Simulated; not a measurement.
# MnI2: the effect of functional

The system is MnI2.

```
I Mn
1.0
     4.21474    0.00000    0.00000
    -2.10737    3.65007    0.00000
     0.00000    0.00000    6.90975
I Mn
2 1
Direct
  0.66667 0.33333 0.75000
  0.33333 0.66667 0.25000
  0.00000 0.00000 0.00000
```

The cell isn't the ideal one: volume scaled by 1.04.

Alike in all runs:

| Item | Value |
| --- | --- |
| Program | unnamed code |
| Task | single point |
| Potentials or basis | all-electron LAPW, scalar-relativistic |
| Basis error allowed | 0.002 eV/atom |
| k mesh | 7 × 7 × 4 |
| Occupations | fermi-dirac, width 0.05 eV |
| Spin | collinear spin, ferromagnetic start |
| Starting moments | [0.0, 0.0, 4.0] μB |

| functional | cutoff | gap on the mesh (eV) | pressure (GPa) | largest force (eV/Å) |
| --- | --- | --- | --- | --- |
| LDA | 184 eV (chosen from the basis error) | 1.01 | -4.8 | 0.80 |
| PBEsol | 183 eV (chosen from the basis error) | 1.24 | -3.4 | 0.68 |
| r2SCAN | 183 eV (chosen from the basis error) | ? | ? | ? |

Problem. What does the run with functional r2SCAN give?

Solution. gap on the mesh 2.26 eV; pressure -1.7 GPa; largest force 0.52 eV/Å.

Caveats: spin-orbit coupling is left out, which moves the levels of the heavy elements; an odd mesh through Γ misses points on the zone boundary, where band edges often lie; the cell's inner coordinates are idealised or old, which leaves forces on the atoms; this functional lacks dispersion, which binds the layers, so the pressure and a relaxed spacing across them are unreliable (some runs).

Runs at the PBE level aren't shown here.

Wall time of the runs with 3 atoms in the input: LDA single point, 13 s; PBEsol single point, 15 s; r2SCAN single point, 17 s. They ran on 4 threads of Intel Xeon Platinum 8259CL (Skylake/Cascade Lake). Launch command: `dft run input.yaml --threads 4 --pin off --max-ram 12288MiB --backend cpu --events-out ev --progress --plain --runs-dir out`. Each time covers all that its run computed. The hosts were shared with other jobs. The program was a development build.
